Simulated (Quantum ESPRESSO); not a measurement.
CsI: dielectric tensor with PBE

CsI:

```
CELL_PARAMETERS angstrom
4.56670 0.00000 0.00000
0.00000 4.56670 0.00000
0.00000 0.00000 4.56670
ATOMIC_POSITIONS crystal
Cs 0.00000 0.00000 0.00000
I 0.50000 0.50000 0.50000
```

```json
{
 "Program": "Quantum ESPRESSO 7.5",
 "Task": "dielectric tensor",
 "Functional": "PBE",
 "Potentials or basis": "PseudoDojo 0.4 FR PBE standard",
 "Cutoff": "952 eV",
 "Density cutoff": "3810 eV",
 "k mesh": "4 × 4 × 4, shifted",
 "Occupations": "fermi-dirac, width 0.05 eV",
 "Spin": "spin-orbit coupling, no magnetisation",
 "Mixing beta": "0.5",
 "Most SCF iterations": "120",
 "SCF threshold": "4e-10 Ry"
}
```

```yaml
Pressure: 0.7 GPa
Electronic_dielectric_tensor_diagonal: 3.33
Born_charges_mean_of_the_diagonal: Cs +1.32; I -1.28 e
```

Levels at points of the mesh, in eV from the valence-band top:
```csv
k point,band 12,band 13,band 14,band 15,band 16,band 17,band 18,band 19,band 20,band 21
"(0.12, 0.12, 0.12)",-1.07,-0.19,-0.19,0.00,0.00,4.72,4.72,4.77,4.77,4.78
```

Electronic dielectric tensor:
```
3.33 0.00 0.00
0.00 3.33 0.00
0.00 0.00 3.33
```

Born effective charge tensors (e):
atom 1, Cs
```
1.32 0.00 0.00
0.00 1.32 0.00
0.00 0.00 1.32
```
atom 2, I
```
-1.28  0.00  0.00
 0.00 -1.28  0.00
 0.00  0.00 -1.28
```

Run time: 3.3 min on 1 thread of Arm Neoverse V1, with other jobs on the host, peak memory 0.19 GiB.
